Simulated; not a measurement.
ThSb: the effect of Hubbard term

ThSb:

```
CELL_PARAMETERS angstrom
0.00000 3.15900 3.15900
3.15900 0.00000 3.15900
3.15900 3.15900 0.00000
ATOMIC_POSITIONS crystal
Th 0.00000 0.00000 0.00000
Sb 0.50000 0.50000 0.50000
```

Alike in all runs:

| Quantity | Value |
| --- | --- |
| Program | unnamed code |
| Task | density of states |
| Functional | PBE |
| Potentials or basis | built-in PAW |
| Cutoff | 420 eV (not typed: the program's choice for these potentials) |
| k mesh | 7 × 7 × 7 |
| Occupations | fermi-dirac, width 0.05 eV |
| Spin | no spin polarisation |
| Hubbard projectors | ortho-atomic (the default) |
| Double counting | fll (the default) |

```csv
Hubbard term,pressure (GPa)
none,?
Th f U = 2 eV,2.8
Th f U = 3 eV,3.3
Th f U = 4 eV,3.7
Th f U = 5 eV,4.2
```

Problem. What does the run with Hubbard term none give?

Solution. Pressure 2.1 GPa.

Worked out: A straight line through the other rows of the pressure, of slope 0.46 GPa per eV, extrapolates to 1.9 GPa, against the run's 2.1.

Caveats: spin-orbit coupling is left out, which moves the levels of the heavy elements; the magnetic or orbital state may not be the lowest (some runs); U without spin polarisation on a metal has little footing (some runs); the U is typed as a test and isn't derived for this compound (some runs).

Timing: 5 timed runs behind this (inputs of 2 atoms) needed 1.8 to 2.9 s of wall time each (median 2.8 s), on 2 threads of Arm Neoverse V2. Launch command: `dft run input.yaml --threads 2 --pin off --max-ram 5632MiB --backend cpu --events-out ev --progress --plain --runs-dir out`. The hosts were shared, and the program was a development build.
